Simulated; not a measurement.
Runs of the program on CsFe2As2. Symmetry: I4/mmm, No. 139, tetragonal system. The conventional cell has a = 3.672 Å, b = 3.672 Å, c = 16.013 Å, α = 90.00°, β = 90.00°, γ = 90.00°. Cs (site symmetry 4/mmm) is surrounded by 8 As at 3.60 Å and 4 Cs at 3.67 Å. As (site symmetry 4mm) is surrounded by 4 Fe at 2.38 Å. Fe (site symmetry -4m2) is surrounded by 4 As at 2.38 Å and 4 Fe at 2.60 Å. The cell is a database's computed one.

```tsv
spin	fixed moment (μB)	pressure (GPa)	moment (μB)	largest force (eV/Å)
collinear, ferromagnetic start	1.5	-0.7	1.50	(a)
collinear, ferromagnetic start	7.5	(b)	7.50	1.35
collinear, ferromagnetic start	3.0	1.3	3.00	0.12
collinear, ferromagnetic start	9.0	17.7	9.00	2.16
collinear, ferromagnetic start	12.0	27.1	12.00	4.51
collinear, program default start	0.0	-1.3	0.00	1.09
collinear, ferromagnetic start	6.0	7.8	6.00	0.97
collinear, ferromagnetic start	4.5	4.3	4.50	0.65
```

Alike in all rows: task single point; level PBE; potentials or basis built-in PAW; cell as given; k mesh 9 × 9 × 9; cutoff (eV) 420; smearing fermi-dirac 0.05 eV.

Task: Fill in the values left out.

Result: (a) 0.83; (b) 12.2.

Caveats: the total moment is fixed, so each spin has its own Fermi level; the thresholds are loose for stress; forces of over 1 eV/Å show positions far from the minimum, so gaps and moduli don't describe the material at rest (some runs).

Cost: 8 timed runs behind this (PBE single point; inputs of 5 atoms) needed 15 to 50 s of wall time each (median 32 s), on 2 threads of Arm Neoverse V1. Launch command: `dft run input.yaml --threads 2 --pin off --max-ram 5632MiB --backend cpu --events-out ev --progress --plain --runs-dir out`. The hosts were shared, and the program was a development build.
